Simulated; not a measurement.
Input of a run:

input.yaml

```yaml
crystal:
  lattice:
    - [0.0, 2.849, 2.849]
    - [2.849, 0.0, 2.849]
    - [2.849, 2.849, 0.0]
  atoms:
    - { symbol: Yb, position: [0.0, 0.0, 0.0], spin: 1.0 }
    - { symbol: As, position: [0.5, 0.5, 0.5] }
hamiltonian:
  xc: revpbe
  pseudopotentials: { kind: paw }
  dispersion: d3bj
magnetization:
  spin_polarized: true
kpoints:
  mp_grid: { grid: [8, 8, 8] }
scf:
  occupations: { method: fermi_dirac, width: 0.05 }
output:
  forces: true
  stress: true
relax:
  f_tol: 0.01
  max_steps: 40
  cell: { stress_tol: 0.05 }
```

Potentials or basis: built-in PAW.

The run is started by

```bash
$ dft run input.yaml --threads 2 --pin off --max-ram 5632MiB --backend cpu --events-out ev --progress --plain --runs-dir out
```

(1) What does it give for the relaxed volume?

(2) Predict the absolute moment.

(3) What does it give for the net moment?

## Answers

(1) 22.96 Å³/atom.

(2) 0.00 μB per cell.

(3) 0.00 μB per cell.

Caveat: without U or exact exchange the f levels are misplaced, which can close gaps and shift moments and volumes; the PAW data sets come from PBE, with cores solved anew for the run's functional, which leaves a small shift of forces and pressure; the starting moments weren't kept.

Run time: the revPBE+D3(BJ) cell relaxation behind this (2 atoms in its input) took 12 s (wall time) on 2 threads of Arm Neoverse V1, with a peak memory of 0.37 GiB. The host was shared, and the program was a development build.
